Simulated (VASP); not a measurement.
# MoSe2 (P6_3/mmc) in VASP: settings compared, part 3 of 3

VASP 6.6.1. Earlier steps stand in the parts before.

## 5. Relaxation of cell and atoms, PBE+TS

File INCAR:

```
PREC = Accurate
ENCUT = 600
EDIFF = 1E-6
ISMEAR = -1
SIGMA = 0.05
LREAL = F
LASPH = T
NELM = 80
ALGO = Normal
ISIF = 3
LWAVE = F
LCHARG = F
GGA = PE
IVDW = 2
IBRION = 2
NSW = 40
EDIFFG = -0.005
```

File KPOINTS:

```
Automatic mesh
0
Gamma
  9 9 2
```

File POSCAR:

```
MoSe2
1.0
    3.2880000000      0.0000000000      0.0000000000
   -1.6440000000      2.8474915276      0.0000000000
    0.0000000000      0.0000000000     12.9000000000
Mo Se
2 4
Direct
    0.6666666667      0.3333333333      0.7500000000
    0.3333333333      0.6666666667      0.2500000000
    0.6666666667      0.3333333333      0.3750000000
    0.3333333333      0.6666666667      0.8750000000
    0.6666666667      0.3333333333      0.1250000000
    0.3333333333      0.6666666667      0.6250000000
```

Potentials or basis: VASP PAW PBE potentials, release 64 (Mo_sv, Se).

Command:

```bash
cat potpaw_PBE.64/Mo_sv/POTCAR potpaw_PBE.64/Se/POTCAR > POTCAR
mpirun -np 1 vasp_std > vasp.out
```

OUTCAR:

```text
PREC = Accurate
   ENCUT = 600
   EDIFF = 1E-6
   ISMEAR = -1
   LREAL = F
   LASPH = T
   NELM = 80
   ISIF = 3
   GGA = PE
   IVDW = 2
   IBRION = 2
   NSW = 40
   EDIFFG = -0.005
  IVDW =   2

 ion  position               nearest neighbor table
   1  0.667  0.333  0.750-   4 2.49   6 2.49   4 2.49   6 2.49   4 2.49   6 2.49
   2  0.333  0.667  0.250-   3 2.49   5 2.49   3 2.49   5 2.49   3 2.49   5 2.49
   3  0.667  0.333  0.375-   2 2.49   2 2.49   2 2.49
   4  0.333  0.667  0.875-   1 2.49   1 2.49   1 2.49
   5  0.667  0.333  0.125-   2 2.49   2 2.49   2 2.49
   6  0.333  0.667  0.625-   1 2.49   1 2.49   1 2.49

  LATTYP: Found a hexagonal cell.
 ALAT       =     3.2880000000
 C/A-ratio  =     3.9233576642

  Lattice vectors:

 A1 = (   3.2880000000,   0.0000000000,   0.0000000000)
[... 418 lines left out ...]
--------------------------------------- Ionic step       19  -------------------------------------------

 number of electron      52.0000001 magnetization

 Free energy of the ion-electron system (eV)
  ---------------------------------------------------
  ext. energy  EPLUGINS =         0.00000000
  ---------------------------------------------------
  free energy    TOTEN  =       -39.84612229 eV

  energy without entropy =      -39.84611333  energy(sigma->0) =      -39.84611781

 E-fermi :   6.9405     XC(G=0): -10.7536

 val. band max:        6.5748613107   @ k =   0.0000   0.0000   0.0000
 cond. band min:       7.4359927873   @ k =   0.2222   0.1111   0.0000
 fundamental gap:      0.8611314767
 Fermi energy:         6.9405008185

 k-point     1 :       0.0000    0.0000    0.0000
  band No.  band energies     occupation
      1     -54.6478      2.00000
      2     -54.6478      2.00000
      3     -28.8090      2.00000
      4     -28.8089      2.00000
      5     -28.6260      2.00000
      6     -28.6260      2.00000
[... 805 lines left out ...]
     30       8.6418      0.00000
     31       9.2422      0.00000

------------------------ aborting loop because EDIFF is reached ----------------------------------------

  Hirshfeld charges:
            ion         q(e)
   ------------------------------
      1     Mo       0.15439355
      2     Mo       0.15439355
      3     Se      -0.07719678
      4     Se      -0.07719678
      5     Se      -0.07719678
      6     Se      -0.07719678
[... 35 lines left out ...]
  FREE ENERGIE OF THE ION-ELECTRON SYSTEM (eV)
  ---------------------------------------------------
  free  energy   TOTEN  =       -41.8712696638 eV

  energy  without entropy=      -41.8712607006  energy(sigma->0) =      -41.87126518

 reached required accuracy - stopping structural energy minimisation
```

OSZICAR:

```text
N       E                     dE             d eps       ncg     rms          rms(c)
DAV:   1     0.484846105548E+03    0.48485E+03   -0.31291E+04  1680   0.176E+03
DAV:   2    -0.128332180742E+02   -0.49768E+03   -0.48643E+03  1819   0.403E+02
DAV:   3    -0.409635506399E+02   -0.28130E+02   -0.27895E+02  1904   0.805E+01
DAV:   4    -0.415651454591E+02   -0.60159E+00   -0.59937E+00  1814   0.115E+01
[... 172 lines left out ...]
DAV:   1    -0.398462111060E+02   -0.81659E-03   -0.16582E-03  1625   0.309E-01    0.882E-02
DAV:   2    -0.398461617031E+02    0.49403E-04   -0.95680E-04  1664   0.168E-01    0.363E-02
DAV:   3    -0.398461253409E+02    0.36362E-04   -0.25624E-04  1705   0.689E-02    0.118E-02
DAV:   4    -0.398461228097E+02    0.25312E-05   -0.15083E-05  1610   0.224E-02    0.398E-03
DAV:   5    -0.398461222887E+02    0.52098E-06   -0.25104E-06  1179   0.843E-03
  19 F= -.41871270E+02 E0= -.41871265E+02  d E =-.441304E-04
```

CONTCAR:

```text
MoSe2
   1.00000000000000
     3.2928414323129567    0.0000000000000001   -0.0000000000000000
    -1.6464207161564783    2.8516843309735531    0.0000000000000000
    -0.0000000000000000    0.0000000000000000   12.7846818256733847
  Mo              Se
     2     4
Direct
     0.6666666667000030    0.3333333332999970    0.7500000000000000
     0.3333333332999970    0.6666666667000030    0.2500000000000000
     0.6666666667000030    0.3333333332999970    0.3807183604676477
     0.3333333332999970    0.6666666667000030    0.8807183604676477
     0.6666666667000030    0.3333333332999970    0.1192816395323523
     0.3333333332999970    0.6666666667000030    0.6192816395323523

  0.00000000E+00  0.00000000E+00  0.00000000E+00
  0.00000000E+00  0.00000000E+00  0.00000000E+00
  0.00000000E+00  0.00000000E+00  0.00000000E+00
  0.00000000E+00  0.00000000E+00  0.00000000E+00
  0.00000000E+00  0.00000000E+00  0.00000000E+00
  0.00000000E+00  0.00000000E+00  0.00000000E+00
```

Wall time 14 min (1 thread of AMD EPYC 9R45 (Zen 5), shared host); peak memory 0.32 GiB.

Results:

```
Free energy                            : -41.8713 eV
Relaxed volume                         : 20.01 Å³/atom
Relaxed cell                           : a = 3.293 Å, b = 3.293 Å, c = 12.785 Å, α = 90.00°, β = 90.00°, γ = 120.00°
Space group after relaxing (to 0.05 Å) : P6_3/mmc (No. 194)
Energy gained by relaxing              : 24.2 meV/atom
Ionic steps                            : 19
Pressure after relaxing                : 0.0 GPa
Band gap on the k mesh                 : 0.86 eV, indirect (least direct gap 1.42 eV)
Hirshfeld charges                      : Mo +0.15; Se -0.08 e
Dispersion energy per atom             : -0.338 eV
```

Step by step:
```csv
step,energy change (eV),largest force (eV/Å),pressure (GPa),volume (Å³)
1,0.0000,1.1167,5.46,120.78
2,0.2789,1.4596,-9.75,133.14
3,-0.1247,0.0480,-1.00,125.00
4,-0.1249,0.1139,-0.60,124.70
5,-0.1248,0.1318,-0.49,124.63
6,-0.1317,0.0817,-0.09,123.67
7,-0.1321,0.0730,-0.02,123.50
8,-0.1322,0.0551,0.14,123.15
9,-0.1323,0.0671,0.02,123.38
10,-0.1337,0.0310,-0.17,123.31
11,-0.1358,0.0541,-0.66,123.14
12,-0.1361,0.0534,-0.65,123.08
13,-0.1369,0.0494,-0.63,122.91
14,-0.1385,0.0427,-0.54,122.55
15,-0.1412,0.0290,-0.39,121.85
16,-0.1446,0.0014,-0.05,120.44
17,-0.1449,0.0074,0.08,119.94
18,-0.1449,0.0067,0.05,120.01
19,-0.1449,0.0003,0.01,120.05
```

Final structure:
```
Mo Se
1.0
     3.29284    0.00000    0.00000
    -1.64642    2.85168    0.00000
     0.00000    0.00000   12.78468
Mo Se
2 4
Direct
  0.66667 0.33333 0.75000
  0.33333 0.66667 0.25000
  0.66667 0.33333 0.38072
  0.33333 0.66667 0.88072
  0.66667 0.33333 0.11928
  0.33333 0.66667 0.61928
```

Levels at points of the mesh, in eV from the valence-band top:
```
           k point  band 23  band 24  band 25  band 26  band 27  band 28  band 29  band 30
(0.00, 0.00, 0.00)    -1.52    -1.14    -0.70     0.00     2.42     2.42     2.50     2.50
(0.00, 0.00, 0.50)    -1.55    -1.55    -0.16    -0.16     2.44     2.44     2.44     2.44
```

Caveat: an odd mesh through Γ misses points on the zone boundary, where band edges often lie.

## 6. For comparison

An earlier run on the cell as given: functional PBE; potentials or basis VASP PAW PBE potentials, release 64 (Mo_sv, Se); cutoff 520 eV; k mesh 9 × 9 × 2; occupations fermi-dirac, width 0.05 eV; no spin polarisation.

- Pressure: 8.3 GPa
- Largest force: 1.145 eV/Å
- Band gap on the k mesh: 0.88 eV, indirect (least direct gap 1.38 eV)

## 7. Summary

```csv
task,level,cell,cutoff (eV),gap on the mesh (eV),pressure (GPa),relaxed volume (Å³/atom)
relaxation of cell and atoms,PBE+D3(BJ),relaxed,600,0.84,0.0,19.74
relaxation of cell and atoms,PBE+D4,relaxed,600,0.88,0.0,19.93
relaxation of cell and atoms,PBE+rVV10,relaxed,600,0.99,0.0,20.84
relaxation of cell and atoms,PBE+TS,relaxed,600,0.86,0.0,20.01
single point,PBE,as given,520,0.88,8.3,-
```

Alike in all rows: potentials or basis VASP PAW PBE potentials, release 64 (Mo_sv, Se); no spin polarisation; k mesh 9 × 9 × 2; smearing fermi-dirac 0.05 eV.

Caveats: an odd mesh through Γ misses points on the zone boundary, where band edges often lie; the cell's inner coordinates are idealised or old, which leaves forces on the atoms (some runs); this functional lacks dispersion, which binds the layers, so the pressure and a relaxed spacing across them are unreliable (some runs).

Absolute energies hang on the potentials; compare differences alone.
